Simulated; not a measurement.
# Does relaxation matter for the field gradients of Li₃PO₄?

Start: a COD entry, atoms as given.

```cif
data_Li3PO4
_symmetry_space_group_name_H-M 'Pmn2_1'
_symmetry_Int_Tables_number 31
_cell_length_a 6.1150
_cell_length_b 5.2394
_cell_length_c 4.8554
_cell_angle_alpha 90.000
_cell_angle_beta 90.000
_cell_angle_gamma 90.000
loop_
_atom_site_label
_atom_site_type_symbol
_atom_site_symmetry_multiplicity
_atom_site_Wyckoff_symbol
_atom_site_fract_x
_atom_site_fract_y
_atom_site_fract_z
Li1 Li 4 b 0.2481 0.3277 0.9860
Li5 Li 2 a 0.5000 0.8428 0.9893
P P 2 a 0.0000 0.8243 0.0000
O9 O 4 b 0.2078 0.6868 0.8961
O13 O 2 a 0.0000 0.1052 0.9004
O15 O 2 a 0.5000 0.1814 0.8172
```

One atom of each set is listed.

The numbers come from a DFT calculation (PBE, plane waves and PAW, scalar-relativistic, 420 eV cutoff, Γ-centred 4×4×5 k-points, Fermi–Dirac smearing 0.02 eV).

The largest force at the start is 0.81 eV/Å. Relaxing the ions at fixed cell moves them by 0.025 Å at most (atom 1, Li) and 0.019 Å rms.

```json
{"site": "Li1", "moved (Å)": "0.025", "first shell before": "4 O at 1.91–2.01 Å", "first shell after": "4 O at 1.92–1.97 Å", "V_zz before (10²¹ V/m²)": "-0.064", "η before": "0.69"}
{"site": "Li5", "moved (Å)": "0.004", "first shell before": "4 O at 1.96–2.02 Å", "first shell after": "4 O at 1.96–2.02 Å", "V_zz before (10²¹ V/m²)": "0.093", "η before": "0.82"}
{"site": "P", "moved (Å)": "0.007", "first shell before": "4 O at 1.54–1.55 Å", "first shell after": "4 O at 1.56 Å", "V_zz before (10²¹ V/m²)": "0.14", "η before": "0.97"}
{"site": "O9", "moved (Å)": "0.021", "first shell before": "1 P at 1.55 Å, 3 Li at 1.95–2.02 Å", "first shell after": "1 P at 1.56 Å, 3 Li at 1.95–2.02 Å", "V_zz before (10²¹ V/m²)": "8.40", "η before": "0.03"}
{"site": "O13", "moved (Å)": "0.021", "first shell before": "1 P at 1.55 Å, 3 Li at 1.96–2.01 Å", "first shell after": "1 P at 1.56 Å, 3 Li at 1.96–1.99 Å", "V_zz before (10²¹ V/m²)": "8.61", "η before": "0.12"}
{"site": "O15", "moved (Å)": "0.010", "first shell before": "1 P at 1.54 Å, 3 Li at 1.91–1.96 Å", "first shell after": "1 P at 1.56 Å, 3 Li at 1.92–1.96 Å", "V_zz before (10²¹ V/m²)": "8.34", "η before": "0.10"}
```

Question: What are V_zz and η after the relaxation?

Answer: 

```json
{"site": "Li1", "V_zz after": "-0.051", "η after": "0.32", "change of V_zz": "+0.01"}
{"site": "Li5", "V_zz after": "0.090", "η after": "0.71", "change of V_zz": "0.00"}
{"site": "P", "V_zz after": "0.11", "η after": "0.44", "change of V_zz": "-0.03"}
{"site": "O9", "V_zz after": "8.85", "η after": "0.02", "change of V_zz": "+0.45"}
{"site": "O13", "V_zz after": "8.92", "η after": "0.12", "change of V_zz": "+0.31"}
{"site": "O15", "V_zz after": "8.85", "η after": "0.09", "change of V_zz": "+0.51"}
```

The largest change of V_zz is on O15, from 8.34 to 8.85. In per cent, |V_zz| changes by +4 to +6 on O (all sites that start above 0.5). On P V_xx and V_yy change places (or their axes turn by over 50°), so the two values of η hide a larger change.

With these PAW files V_zz is typically within 2 to 3 % of all-electron values, but misses above 10 % occur on Li.

Time and hardware: of two timed runs behind this (inputs of 16 atoms), the shorter needed 37 s of wall time and the longer 97 s, on one thread of Arm Neoverse V1. Launch command: `dft run input.yaml --threads 1 --pin off --max-ram 2560MiB --backend cpu --events-out ev --progress --plain --runs-dir out`. The hosts were shared, and the program was a development build.
